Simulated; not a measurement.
## Debugging a calculation of Fe₃Co

Someone meant to compute Fe₃Co with r2SCAN, plane waves and PAW and wrote this input.

```yaml
crystal:
  lattice:
    - [4.023579445, 0.0, 0.0]
    - [0.0, 4.023579445, 0.0]
    - [0.0, 0.0, 2.82770517]
  atoms:
    - { symbol: Fe, position: [0.5, 0.5, 0.0], spin: 2.96 }
    - { symbol: Fe, position: [0.5, 0.0, 0.5], spin: 3.16 }
    - { symbol: Fe, position: [0.0, 0.5, 0.5], spin: 3.16 }
    - { symbol: Co, position: [0.0, 0.0, 0.0], spin: 2.11 }
basis:
  ecutwfc: 500
kpoints:
  mp_grid: { grid: [10, 10, 14] }
hamiltonian:
  xc: r2scan
scf:
  occupations: { method: gaussian, width: 0.1 }
  max_iter: 2
output:
  forces: true
  stress: true
  eigenvalues: true
  populations: true
magnetization:
  spin_polarized: true
```

Command:

```bash
dft run input.yaml --threads 1 --pin off --max-ram 2560MiB --backend cpu --events-out ev --progress --plain --runs-dir out
```

Output, shortened (HF is the Harris–Foulkes energy, dr2 the density residual in eV):

```text
Pseudopotential: Fe, paw, valence charge 16, recommended cutoff 500 eV (meta_gga)
Pseudopotential: Co, paw, valence charge 17, recommended cutoff 500 eV (meta_gga)
Crystal: 4 atoms, lattice volume = 45.778 Å³
Basis set: ecut = 500 eV, 1163 PW (Γ), exchange–correlation on 120×120×96 points (64 copies of the dense FFT grid, shifted against one another)
Bands: 46, of which v1, the nominal top of the filled ones, is band 33 counted from 1 (32 counted from 0)
Symmetry: 16 space group operations
Space group: P4/mmm (ITA 123), of the structure as read, at distance tolerance 3.6e-5 Å
k-points: 168 of 1400
PAW frozen core: Fe, regenerated for the run's functional (the file was generated under x = pbe(κ = 0.804, μ = 0.2195), c = pbe(β = 0.0667))
PAW frozen core: Co, regenerated for the run's functional (the file was generated under x = pbe(κ = 0.804, μ = 0.2195), c = pbe(β = 0.0667))
Initial density: superposition of atomic densities
Starting moments: Σ|m| = 11.39 μB on 4 of 4 sites
SCF iter   1: HF=-18588.310019 eV  Δρ=9.08e-2 (↑3.39e-2 ↓9.08e-2) dr2=4.25e0  dr2_τ=2.69e-2  dr2_m=4.82e-1  M=10.395 μB ∫|m|=10.780 μB
spin=Collinear: Kerker preconditioning applied to the charge; magnetization (m = ρ↑ − ρ↓) channel mixes plain (no charge-response kernel on spin).
SCF iter   2: HF=-18587.822296 eV  Δρ=2.78e-2 (↑1.25e-2 ↓2.78e-2) dr2=3.07e-1  dr2_τ=2.38e-2  dr2_m=8.87e-2  M=10.150 μB ∫|m|=11.061 μB  κ⁻¹=1.0e0(r=1)
Error: did not converge after 2 iterations: onsite_residual = 4.53e-1 (threshold 1.00e-7), under the density mixer `broyden`, which `scf.mixing.algorithm: auto` chose by the deck's other keys (type `scf.mixing.algorithm: broyden` to keep it); raise `scf.max_iter`, which need not help a stalled SCF …
```

Question: Why did this happen?

Answer: The fault is too few SCF iterations allowed. The limit came before the density residual met its threshold. The cure is a higher or no limit.

The change to the input (which also takes the starting moments of the reference run):

```diff
 crystal:
   atoms:
-    - { symbol: Fe, position: [0.5, 0.5, 0.0], spin: 2.96 }
-    - { symbol: Fe, position: [0.5, 0.0, 0.5], spin: 3.16 }
-    - { symbol: Fe, position: [0.0, 0.5, 0.5], spin: 3.16 }
-    - { symbol: Co, position: [0.0, 0.0, 0.0], spin: 2.11 }
+    - { symbol: Fe, position: [0.5, 0.5, 0.0], spin: 3.03 }
+    - { symbol: Fe, position: [0.5, 0.0, 0.5], spin: 3.2 }
+    - { symbol: Fe, position: [0.0, 0.5, 0.5], spin: 3.2 }
+    - { symbol: Co, position: [0.0, 0.0, 0.0], spin: 2.15 }
 scf:
-  max_iter: 2
```

The mended run converges, with a pressure of 0.37 GPa, no gap, site moments (μB) Fe +2.69, Fe +2.87 (×2), Co +1.92.

Time of the mended run: 5.8 min on 1 thread of Intel(R) Xeon(R) Processor @ 2.50GHz (Skylake/Cascade Lake), on a shared host, peak memory 1 GiB.